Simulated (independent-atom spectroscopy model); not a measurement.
Calculated thin-foil intensities (RBEB ionisation, xraylib yields and rates) for an ideal detector. Only a fixed set of main lines is modelled (Kα, Kβ; from Sc Lℓ, Lη, Lα, Lβ1-4,6,15, Lγ1-3; from Gd Mα and Mβ, which are rough), and Siegbahn partners within 80 eV are merged at their weighted mean. Lines under 0.5 % are left out. Conditions: 60 keV beam, spectrum up to 10 keV.

Q: Which composition gives this spectrum?

```csv
energy (keV),relative intensity
0.392,14.1
0.556,10.7
0.568,3.1
0.637,80.4
0.648,24.9
0.720,4.9
5.895,100.0
6.490,13.4
```

In this model the signal per atom, relative to the largest, is 0.563 for the peak at 0.392, 1.00 for the peak at 5.895.

A. Mn₂N
B. Mn₃N
C. Mn₄N
D. Mn₃N₄

A: C. Assignments: 0.392 N Kα1,2, 0.556 Mn Lℓ, 0.568 Mn Lη, 0.637 Mn Lα1,2, 0.648 Mn Lβ1, 0.720 Mn Lβ3,4, 5.895 Mn Kα1,2, 6.490 Mn Kβ1,3. Intensity over signal per atom gives N 14.1/0.563 ≈ 25, Mn 100.0/1.00 ≈ 100, in the ratio 1 : 4.
